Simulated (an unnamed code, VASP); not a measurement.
## One calculation of CuCl, two programs

INCAR

```
SYSTEM = CuCl
ALGO = Normal
EDIFF = 1E-7
ENCUT = 520
GGA = PE
ISIF = 2
ISMEAR = -1
LASPH = .TRUE.
LCHARG = .FALSE.
LREAL = .FALSE.
LWAVE = .FALSE.
NBANDS = 26
NELM = 60
PREC = Accurate
SIGMA = 0.05
```

Contents of KPOINTS:

```
k-points
0
G
  8 8 4
  0 0 0
```

Contents of POSCAR:

```
CuCl
1.0
    3.8837575986      0.0000000000      0.0000000000
   -1.9418787993      3.3634327425      0.0000000000
    0.0000000000      0.0000000000      6.3769114534
Cu Cl
2 2
Direct
    0.6666666667      0.3333333333      0.5000000000
    0.3333333333      0.6666666667      0.0000000000
    0.6666666667      0.3333333333      0.8850000000
    0.3333333333      0.6666666667      0.3850000000
```

Contents of input.yaml:

```yaml
crystal:
  lattice:
    - [3.8837575986, 0.0, 0.0]
    - [-1.9418787993, 3.3634327425, 0.0]
    - [0.0, 0.0, 6.3769114534]
  atoms:
    - { symbol: Cu, position: [0.6666666667, 0.3333333333, 0.5] }
    - { symbol: Cu, position: [0.3333333333, 0.6666666667, 0.0] }
    - { symbol: Cl, position: [0.6666666667, 0.3333333333, 0.885] }
    - { symbol: Cl, position: [0.3333333333, 0.6666666667, 0.385] }
hamiltonian:
  xc: pbe
  pseudopotentials: { kind: paw }
kpoints:
  mp_grid: { grid: [8, 8, 4] }
scf:
  occupations: { method: fermi_dirac, width: 0.05 }
output:
  forces: true
  stress: true
  eigenvalues: true
```

Change from the starting cell: volume scaled by 0.98.

Alike in both runs: task single point; functional PBE; k mesh 8 × 8 × 4; occupations fermi-dirac, width 0.05 eV; no spin polarisation.

|  | VASP | unnamed code |
| --- | --- | --- |
| version | VASP 6.6.1 | unnamed code |
| potentials or method | VASP PAW PBE potentials, release 64 (Cu, Cl) | unnamed-code PAW |
| plane-wave cutoff (eV) | 520 | 420 |
| valence electrons in the cell | 36 | 52 |

VASP gave:

```
gap on the k mesh at the Fermi level (eV)       : 0.48
least direct gap on the mesh (eV)               : 0.48
pressure (GPa)                                  : -1.6
largest component of the traceless stress (GPa) : 0.43
rms of the force components (eV/Å)              : 0.037
```

Q: Which values does the unnamed code return?

A: gap on the k mesh at the Fermi level (eV): 0.47; least direct gap on the mesh (eV): 0.47; pressure (GPa): -1.7; largest component of the traceless stress (GPa): 0.40; rms of the force components (eV/Å): 0.035.

Atom by atom the forces differ by 0.002 eV/Å (rms over components). The two sets of potentials don't hold the same shells in valence.

Cost of the runs:

- unnamed code: 5.5 s of wall time on 2 threads of an Intel Xeon at 2.7 GHz, started by `dft run input.yaml --threads 2 --pin off --max-ram 5120MiB --backend cpu --events-out ev --progress --plain --runs-dir out`.

Each time is that of a single run on a shared host, so it is rough. A run may also have computed things that aren't shown. The unnamed code was a development build.
